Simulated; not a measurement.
## LiPN2: input, output and frames of a trajectory

The calculation used DFT PBE, scalar-relativistic, plane waves, PAW. Cutoff 420 eV, shifted (0.5, 0.5, 0.5 steps) 2×2×2 k-points, Fermi–Dirac smearing of 0.1 eV. The mesh is coarse. No spin polarisation.

16 atoms, starting at 1.04 times the perfect crystal's volume (space group I-42d, the cell as given, not relaxed at this level); constant energy, velocities drawn at 1200 K, fixed cell; 116 steps of 3 fs. The run is short and not equilibrated. The time step is on the long side.

The run converged.

The run took 110 s on 4 threads of Arm Neoverse V1, on a shared host, peak memory 0.43 GiB.

Command:
```bash
dft run input.yaml --threads 4 --pin off --max-ram 5120MiB --backend cpu --events-out ev --progress --plain --runs-dir out
```

Input:
```yaml
crystal:
  lattice:
    - [0.0, -4.6352042725, 0.0]
    - [4.6352042725, 0.0, 0.0]
    - [0.0, 0.0, 7.2116686364]
  atoms:
    - { symbol: Li, position: [0.0, 0.0, 0.5] }
    - { symbol: Li, position: [0.5, 0.5, 0.0] }
    - { symbol: Li, position: [0.0, 0.5, 0.25] }
    - { symbol: Li, position: [0.5, 0.0, 0.75] }
    - { symbol: P, position: [0.0, 0.0, 0.0] }
    - { symbol: P, position: [0.5, 0.5, 0.5] }
    - { symbol: P, position: [0.5, 0.0, 0.25] }
    - { symbol: P, position: [0.0, 0.5, 0.75] }
    - { symbol: "N", position: [0.75, 0.1699, 0.125] }
    - { symbol: "N", position: [0.25, 0.6699, 0.625] }
    - { symbol: "N", position: [0.6699, 0.75, 0.375] }
    - { symbol: "N", position: [0.1699, 0.25, 0.875] }
    - { symbol: "N", position: [0.75, 0.3301, 0.625] }
    - { symbol: "N", position: [0.25, 0.8301, 0.125] }
    - { symbol: "N", position: [0.8301, 0.75, 0.875] }
    - { symbol: "N", position: [0.3301, 0.25, 0.375] }
basis:
  ecutwfc: 420
kpoints:
  mp_grid: { grid: [2, 2, 2], shift: [0.5, 0.5, 0.5] }
hamiltonian:
  xc: pbe
scf:
  occupations: { method: fermi_dirac, width: 0.1034 }
  lower_state_search: "off"
  convergence: { dr2_threshold: 1.0e-07 }
output:
  forces: true
  stress: true
md:
  timestep: 3.0
  n_steps: 116
  ensemble: nve
  temperature: 1200.0
  initial_velocities: maxwell_boltzmann
  seed: 11287
```

Output (its end):
```
...
SCF converged after 8 iterations
Free energy (F): -6925.173719 eV
Harris-Foulkes:  -6925.173719 eV  (|F-HF|=1.36e-9)
Internal energy: -6925.173719 eV  (E = F + TS)
E sigma→0 (E₀):  -6925.173719 eV
Fermi energy:    8.958391 eV
--- Per-component energies (eV) ---
  E_band       = -312.495961
  E_kinetic    = 1470.745054
  E_local      = -2542.501366  (includes V_loc(G=0)·N_el)
  E_nonlocal   = 355.684975
  E_hartree    = 784.928071
  E_xc         = -785.321725
  E_vxc        = -930.232747  (∫ρ·V_xc dr)
  E_paw        = -3381.179128  (= ΣΔE_a)
  E_vpaw       = -236.046272  (= ΣTr[D̂ρ^β])
  E_aug_tail   = 0.000882  (compensation charges beyond the density's cutoff)
  E_ewald      = -2827.530482
  E_smearing   = -0.000000  (= −TS)
  E_closure    = -0.000000  (closes the sum)
  Σ components = -6925.173719   (vs F -6925.173719, Δ=0.00e0)
--- Forces (eV/Å), atoms counted from 1 ---
  atom   1  Li     0.30255726    -0.37478047     0.39932202
  atom   2  Li     0.50812128    -0.63760345     0.01368645
  atom   3  Li    -0.01257347    -0.02639527     0.05172280
  atom   4  Li    -0.01551834     0.17105709     0.24079281
  atom   5  P     -2.59691395    -0.30788835    -0.40859363
  atom   6  P      0.00057880    -0.78068413    -2.19643796
  atom   7  P     -3.12304398     0.88214479     1.32282681
  atom   8  P      0.87644042     1.74878131    -0.03688189
  atom   9  N      1.21123410    -2.09727351    -0.97802046
  atom  10  N     -1.20613616     0.20537111     0.43952500
  atom  11  N      0.02266447    -0.47835075    -0.74320219
  atom  12  N     -0.12099392    -0.34419030     0.36879926
  atom  13  N     -0.57500706     0.94665735    -0.94674225
  atom  14  N      0.74020807     1.24168895    -1.05234124
  atom  15  N      0.56765439    -1.15181033     0.38409019
  atom  16  N      3.42074422     1.00327024     3.14145958
  max |Σ_I F_I| component: 1.61e-5 eV/Å
--- Stress (GPa, compression-positive) ---
       -2.418732      -0.021556       0.861061
       -0.021572       0.053229       3.861378
        0.861066       3.861394      -0.041613
  P = ⅓ Tr σ = -0.8024 GPa (-8.024 kbar)
--- MD trajectory: 116 steps, t = 0.0 → 348.0 fs ---
  final state: T = 746.5 K   F+E_penalty+E_count = -6925.17371938 eV   E_kin = 1.447341 eV
  conserved energy: peak-to-peak 9.212e-2 eV (5.757e-3 eV/atom) over 348.0 fs
```

Frames along the run (Å, eV/Å; dE is the potential energy from the first frame):

```xyz
16
Lattice="0.000 -4.635 0.000 4.635 0.000 0.000 0.000 0.000 7.212" Properties=species:S:1:pos:R:3:forces:R:3 pbc="T T T" time_fs=0.00 dE_eV=0.0000 T_K=1200
Li    0.000    0.000    3.606    0.000    0.000    0.000
Li    2.318   -2.318    0.000    0.000    0.000    0.000
Li    2.318    0.000    1.803    0.000    0.000    0.000
Li    0.000   -2.318    5.409    0.000    0.000    0.000
P     0.000    0.000    0.000    0.000    0.000    0.000
P     2.318   -2.318    3.606    0.000    0.000    0.000
P     0.000   -2.318    1.803    0.000    0.000    0.000
P     2.318    0.000    5.409    0.000    0.000    0.000
N     0.788   -3.476    0.901   -0.313    0.000    0.000
N     3.105   -1.159    4.507   -0.313    0.000    0.000
N     3.476   -3.105    2.704    0.000    0.313    0.000
N     1.159   -0.788    6.310    0.000    0.313    0.000
N     1.530   -3.476    4.507    0.313    0.000    0.000
N     3.848   -1.159    0.901    0.313    0.000    0.000
N     3.476   -3.848    6.310    0.000   -0.313    0.000
N     1.159   -1.530    2.704    0.000   -0.313    0.000
16
Lattice="0.000 -4.635 0.000 4.635 0.000 0.000 0.000 0.000 7.212" Properties=species:S:1:pos:R:3:forces:R:3 pbc="T T T" time_fs=27.00 dE_eV=1.7131 T_K=356
Li   -0.196    0.068    3.710    0.218   -0.140    0.107
Li    2.538   -2.215   -0.111   -0.297   -0.421   -0.204
Li    2.325   -0.229    1.668   -0.041    0.759    0.264
Li    0.165   -2.282    5.545   -0.586   -0.177   -0.217
P    -0.015   -0.009    0.066   -0.979    1.062   -3.803
P     2.326   -2.337    3.560   -0.564    1.472    3.016
P     0.130   -2.363    1.842   -3.693   -0.583   -1.636
P     2.155    0.048    5.381    5.662   -0.913   -0.047
N     0.848   -3.544    0.834   -0.086    2.915    2.814
N     3.009   -1.143    4.450   -0.228    0.901    1.060
N     3.410   -3.114    2.763    4.084   -0.806   -3.141
N     1.162   -0.695    6.334   -1.324   -1.834    0.906
N     1.528   -3.425    4.522   -1.393    0.876   -0.927
N     3.901   -1.150    0.885    0.055   -2.768    2.043
N     3.497   -3.857    6.273   -0.528   -0.568    0.325
N     1.175   -1.546    2.719   -0.299    0.226   -0.561
16
Lattice="0.000 -4.635 0.000 4.635 0.000 0.000 0.000 0.000 7.212" Properties=species:S:1:pos:R:3:forces:R:3 pbc="T T T" time_fs=54.00 dE_eV=1.0332 T_K=698
Li    0.090   -0.125    3.782   -0.082    0.305   -0.181
Li    2.302   -2.359   -0.141   -0.200    0.240    0.156
Li    2.232    0.100    1.783    0.290   -0.309    0.066
Li   -0.056   -2.340    5.495    0.309   -0.038   -0.143
P    -0.008    0.014   -0.006    1.569   -1.482   -2.581
P     2.317   -2.250    3.608   -0.101   -2.775    1.435
P    -0.032   -2.304    1.761    0.456   -0.847    0.767
P     2.385    0.017    5.432   -3.655   -1.092   -1.107
N     0.766   -3.546    0.846    0.195    3.291    1.965
N     3.114   -1.183    4.567    0.349    0.243   -0.497
N     3.434   -3.143    2.761    1.638    1.406   -1.552
N     1.166   -0.820    6.250   -0.693    1.049    0.769
N     1.513   -3.491    4.570    1.113    1.210   -0.921
N     3.881   -1.112    0.820   -0.898   -3.104    2.254
N     3.431   -3.903    6.358    1.587    1.586    0.549
N     1.212   -1.548    2.672   -1.876    0.317   -0.980
16
Lattice="0.000 -4.635 0.000 4.635 0.000 0.000 0.000 0.000 7.212" Properties=species:S:1:pos:R:3:forces:R:3 pbc="T T T" time_fs=81.00 dE_eV=1.2894 T_K=569
Li    0.196    0.019    3.583   -0.406   -0.067    0.226
Li    2.075   -2.279    0.067    0.693    0.091   -0.428
Li    2.372    0.174    1.877   -0.244   -0.626   -0.313
Li   -0.116   -2.457    5.323    0.510    0.562    0.142
P     0.007   -0.040   -0.012   -0.246    1.331   -0.410
P     2.333   -2.358    3.620   -0.525    2.125    0.274
P    -0.091   -2.292    1.804    5.019    2.025   -2.618
P     2.405   -0.031    5.410   -2.328    1.206    1.375
N     0.754   -3.422    0.898   -0.509   -1.397   -0.069
N     3.104   -1.129    4.550    0.997   -2.977   -2.545
N     3.562   -3.035    2.675   -4.881   -2.462    4.006
N     1.156   -0.772    6.246   -0.355    0.037    0.987
N     1.612   -3.491    4.561   -0.196    0.522   -1.328
N     3.753   -1.201    0.846    1.156    1.235    0.153
N     3.481   -3.828    6.279    1.074   -0.737    1.279
N     1.131   -1.519    2.762    0.243   -0.870   -0.730
16
Lattice="0.000 -4.635 0.000 4.635 0.000 0.000 0.000 0.000 7.212" Properties=species:S:1:pos:R:3:forces:R:3 pbc="T T T" time_fs=108.00 dE_eV=1.2970 T_K=558
Li   -0.123    0.116    3.521    0.314   -0.483    0.011
Li    2.433   -2.234    0.044    0.016   -0.409    0.106
Li    2.350   -0.185    1.807    0.041    0.699    0.036
Li    0.147   -2.235    5.257   -0.733   -0.075    0.300
P     0.004    0.037    0.002   -1.580   -0.294    1.771
P     2.265   -2.323    3.613    3.124    0.117   -1.543
P     0.061   -2.347    1.811   -2.935    0.773    1.209
P     2.222   -0.020    5.387    3.015    0.952    0.462
N     0.768   -3.492    1.022    1.314   -2.142   -3.084
N     3.131   -1.055    4.478   -1.750   -2.658   -0.661
N     3.483   -3.166    2.641   -1.306    1.849    1.440
N     1.190   -0.751    6.411    0.024   -0.538   -1.084
N     1.511   -3.511    4.450   -0.611    0.448    0.640
N     3.942   -1.157    1.020   -0.746    1.474   -2.367
N     3.463   -3.883    6.248    0.568    0.260    1.011
N     1.151   -1.537    2.680    1.244    0.028    1.752
16
Lattice="0.000 -4.635 0.000 4.635 0.000 0.000 0.000 0.000 7.212" Properties=species:S:1:pos:R:3:forces:R:3 pbc="T T T" time_fs=135.00 dE_eV=1.1968 T_K=609
Li   -0.147   -0.140    3.549    0.258    0.472   -0.044
Li    2.599   -2.437   -0.009   -1.083    0.634    0.281
Li    2.241   -0.062    1.719    0.150    0.134    0.131
Li    0.009   -2.102    5.415    0.079   -0.884   -0.115
P     0.009    0.005    0.003    1.314   -0.478    1.704
P     2.323   -2.335    3.612   -1.259   -0.430   -1.974
P     0.051   -2.309    1.804   -3.220   -2.059   -1.379
P     2.323    0.066    5.413   -1.052   -1.660    0.174
N     0.831   -3.412    0.882   -0.547   -1.898   -0.688
N     3.024   -1.262    4.555    0.878    3.213    1.088
N     3.453   -3.097    2.678    0.134   -0.091   -0.060
N     1.123   -0.783    6.286    1.061    1.177    0.049
N     1.494   -3.440    4.487    0.723   -1.507    0.938
N     3.849   -1.199    0.923    0.459    1.632   -0.959
N     3.519   -3.854    6.382   -2.084   -0.087   -2.275
N     1.061   -1.581    2.692    4.189    1.833    3.127
16
Lattice="0.000 -4.635 0.000 4.635 0.000 0.000 0.000 0.000 7.212" Properties=species:S:1:pos:R:3:forces:R:3 pbc="T T T" time_fs=162.00 dE_eV=1.3876 T_K=515
Li    0.086   -0.049    3.711   -0.006   -0.034   -0.389
Li    2.036   -2.250   -0.067    0.811   -0.256    0.357
Li    2.308    0.204    1.731   -0.106   -0.682    0.165
Li   -0.113   -2.506    5.503    0.612    0.887   -0.454
P    -0.005   -0.007   -0.066    0.973    0.597    2.907
P     2.370   -2.332    3.682   -3.146    1.099   -3.415
P    -0.102   -2.327    1.758    3.583    1.267    1.031
P     2.360   -0.052    5.455    0.461    1.097   -1.743
N     0.763   -3.457    0.837   -0.827    0.270    0.370
N     3.179   -1.227    4.480   -0.029    2.807    2.987
N     3.439   -3.056    2.707    0.710   -1.053   -0.723
N     1.170   -0.736    6.327    0.786   -0.880   -1.246
N     1.616   -3.475    4.523   -0.491   -1.603    1.524
N     3.906   -1.130    0.837   -1.374   -0.712    0.227
N     3.502   -3.834    6.361   -2.014   -0.746   -1.709
N     1.150   -1.459    2.716    0.056   -2.058    0.110
16
Lattice="0.000 -4.635 0.000 4.635 0.000 0.000 0.000 0.000 7.212" Properties=species:S:1:pos:R:3:forces:R:3 pbc="T T T" time_fs=186.00 dE_eV=1.1167 T_K=655
Li    0.154    0.079    3.671   -0.694   -0.201   -0.093
Li    2.136   -2.300    0.077    0.688   -0.146   -0.381
Li    2.388    0.016    1.819   -0.061    0.117   -0.034
Li    0.077   -2.412    5.385   -0.525    0.310    0.233
P    -0.009    0.007    0.039   -1.428   -1.040   -2.892
P     2.270   -2.288    3.573    6.030   -2.751    3.580
P     0.010   -2.264    1.817   -2.360   -1.469   -0.484
P     2.348   -0.037    5.372   -0.407    0.664    1.207
N     0.687   -3.497    0.918    1.559    1.379    0.847
N     3.197   -1.144    4.527   -1.680   -1.353   -1.681
N     3.491   -3.115    2.682   -0.407    1.185    0.689
N     1.137   -0.805    6.276   -0.044    0.588    0.518
N     1.555   -3.454    4.526    0.252   -0.220   -0.531
N     3.766   -1.151    0.885    1.960   -0.492    0.982
N     3.452   -3.901    6.285    0.986    0.589    1.102
N     1.231   -1.600    2.715   -3.870    2.839   -3.062
16
Lattice="0.000 -4.635 0.000 4.635 0.000 0.000 0.000 0.000 7.212" Properties=species:S:1:pos:R:3:forces:R:3 pbc="T T T" time_fs=213.00 dE_eV=1.5269 T_K=449
Li   -0.140   -0.025    3.460    0.465   -0.021    0.453
Li    2.685   -2.563    0.197   -1.300    0.704   -0.012
Li    2.294   -0.158    1.880    0.030    0.489   -0.284
Li    0.038   -2.079    5.301   -0.021   -0.569    0.064
P    -0.011   -0.022    0.024    0.017    1.200   -1.438
P     2.370   -2.349    3.579   -2.786    1.790    1.806
P     0.037   -2.364    1.828    1.115    1.378   -1.515
P     2.256    0.047    5.418    0.050    0.530    0.427
N     0.823   -3.516    0.938   -0.823    0.195   -0.046
N     2.971   -1.025    4.512    2.140   -4.368   -2.853
N     3.530   -3.110    2.707   -0.985    0.135    0.257
N     1.134   -0.690    6.268   -1.697   -1.162    1.422
N     1.517   -3.524    4.467   -0.071    3.010   -1.686
N     3.886   -1.152    0.939   -0.364   -0.976    0.259
N     3.403   -3.844    6.287    2.380   -0.315    1.619
N     1.120   -1.469    2.650    1.850   -2.021    1.527
16
Lattice="0.000 -4.635 0.000 4.635 0.000 0.000 0.000 0.000 7.212" Properties=species:S:1:pos:R:3:forces:R:3 pbc="T T T" time_fs=240.00 dE_eV=1.0175 T_K=701
Li   -0.132   -0.079    3.448    0.387    0.168    0.219
Li    2.324   -2.348    0.259    0.162    0.313   -0.667
Li    2.260    0.031    1.823    0.098   -0.216   -0.043
Li   -0.053   -2.269    5.312    0.321   -0.150    0.472
P    -0.022    0.008   -0.006    1.844   -0.555   -1.903
P     2.354   -2.305    3.659   -2.097    0.384   -0.340
P     0.033   -2.354    1.767   -0.228   -0.093    0.330
P     2.274    0.043    5.412    1.277   -2.245    1.373
N     0.843   -3.496    0.876   -1.467   -0.273    0.372
N     3.143   -1.113    4.532   -1.102   -0.589   -0.998
N     3.438   -3.049    2.683    0.734   -0.758   -0.374
N     1.204   -0.822    6.274   -1.751    0.568    1.292
N     1.465   -3.514    4.597    0.477    3.114   -2.965
N     3.990   -1.178    0.886   -2.001    0.118    0.092
N     3.435   -3.852    6.319    0.962    0.228    0.833
N     1.128   -1.563    2.637    2.386   -0.014    2.307
16
Lattice="0.000 -4.635 0.000 4.635 0.000 0.000 0.000 0.000 7.212" Properties=species:S:1:pos:R:3:forces:R:3 pbc="T T T" time_fs=267.00 dE_eV=1.1508 T_K=624
Li    0.158    0.058    3.587   -0.414   -0.105    0.074
Li    2.039   -2.068    0.045    1.059   -1.176    0.503
Li    2.379    0.122    1.732   -0.109   -0.032    0.098
Li    0.049   -2.544    5.569   -0.070    0.725   -0.501
P     0.016   -0.013   -0.043   -0.430   -1.418    1.688
P     2.283   -2.282    3.599    2.189   -2.421    0.609
P    -0.031   -2.267    1.811   -2.174   -1.408   -0.365
P     2.405   -0.042    5.431   -0.552    0.425   -1.515
N     0.654   -3.488    0.889    1.794    1.039    0.476
N     3.127   -1.216    4.479    0.070    1.661    1.157
N     3.463   -3.130    2.719    0.162    1.368   -0.222
N     1.173   -0.801    6.258   -0.688    0.711    0.597
N     1.642   -3.479    4.564   -0.969    0.049   -0.321
N     3.717   -1.140    0.878    2.705   -0.486    0.180
N     3.515   -3.913    6.352   -1.498    0.571   -1.593
N     1.170   -1.543    2.693   -1.076    0.497   -0.863
16
Lattice="0.000 -4.635 0.000 4.635 0.000 0.000 0.000 0.000 7.212" Properties=species:S:1:pos:R:3:forces:R:3 pbc="T T T" time_fs=294.00 dE_eV=1.3109 T_K=558
Li    0.098    0.002    3.748   -0.414   -0.123   -0.508
Li    2.432   -2.471   -0.009   -0.476    0.647    0.169
Li    2.312    0.057    1.740   -0.086   -0.367    0.285
Li    0.114   -2.249    5.496   -0.333   -0.288   -0.189
P    -0.002    0.005    0.060   -0.618    0.925   -0.668
P     2.309   -2.324    3.595    0.801    1.314   -1.815
P    -0.088   -2.351    1.802    3.714    1.897    1.178
P     2.303   -0.045    5.345    0.751    1.415    1.119
N     0.758   -3.438    0.912    0.063   -0.476   -0.073
N     3.143   -1.210    4.450   -0.443    1.676    1.968
N     3.467   -3.087    2.701   -0.533   -0.959    0.193
N     1.124   -0.717    6.378    2.452   -0.729   -2.206
N     1.512   -3.421    4.376   -0.046   -3.758    3.553
N     3.884   -1.165    0.915   -0.864    0.336   -0.131
N     3.526   -3.824    6.315   -1.499   -1.229   -1.016
N     1.218   -1.493    2.755   -2.469   -0.280   -1.859
16
Lattice="0.000 -4.635 0.000 4.635 0.000 0.000 0.000 0.000 7.212" Properties=species:S:1:pos:R:3:forces:R:3 pbc="T T T" time_fs=321.00 dE_eV=1.2028 T_K=603
Li   -0.291   -0.088    3.546    0.776    0.309   -0.157
Li    2.485   -2.351    0.067   -0.449    0.036    0.029
Li    2.219   -0.164    1.858    0.215    0.599   -0.223
Li   -0.044   -2.173    5.300    0.353   -0.334    0.049
P    -0.012    0.010   -0.078    2.546   -0.905    4.202
P     2.338   -2.336    3.611   -1.093   -0.252   -0.668
P     0.087   -2.303    1.786   -0.596   -0.800    0.762
P     2.293    0.067    5.459   -2.542   -2.288   -2.223
N     0.878   -3.486    0.929   -1.397   -0.435   -1.138
N     2.971   -1.187    4.535    1.618    1.638    0.981
N     3.459   -3.085    2.636    0.217    0.233    0.590
N     1.156   -0.842    6.383    1.193    1.524   -1.367
N     1.449   -3.419    4.492    1.476   -2.005    1.495
N     3.932   -1.160    0.924   -0.739    0.944   -0.809
N     3.518   -3.917    6.263   -0.822    1.874   -0.346
N     1.153   -1.536    2.796   -0.756   -0.141   -1.178
16
Lattice="0.000 -4.635 0.000 4.635 0.000 0.000 0.000 0.000 7.212" Properties=species:S:1:pos:R:3:forces:R:3 pbc="T T T" time_fs=348.00 dE_eV=0.9221 T_K=746
Li   -0.098    0.036    3.361    0.303   -0.375    0.399
Li    2.187   -2.138    0.093    0.508   -0.638    0.014
Li    2.338    0.055    1.800   -0.013   -0.026    0.052
Li   -0.037   -2.445    5.261   -0.016    0.171    0.241
P     0.053    0.002    0.006   -2.597   -0.308   -0.409
P     2.295   -2.301    3.675    0.001   -0.781   -2.196
P     0.002   -2.342    1.763   -3.123    0.882    1.323
P     2.348   -0.051    5.435    0.876    1.749   -0.037
N     0.738   -3.434    0.894    1.211   -2.097   -0.978
N     3.155   -1.144    4.480   -1.206    0.205    0.440
N     3.473   -3.044    2.759    0.023   -0.478   -0.743
N     1.171   -0.781    6.304   -0.121   -0.344    0.369
N     1.584   -3.507    4.570   -0.575    0.947   -0.947
N     3.830   -1.169    0.928    0.740    1.242   -1.052
N     3.478   -3.830    6.323    0.568   -1.152    0.384
N     1.094   -1.579    2.604    3.421    1.003    3.141
```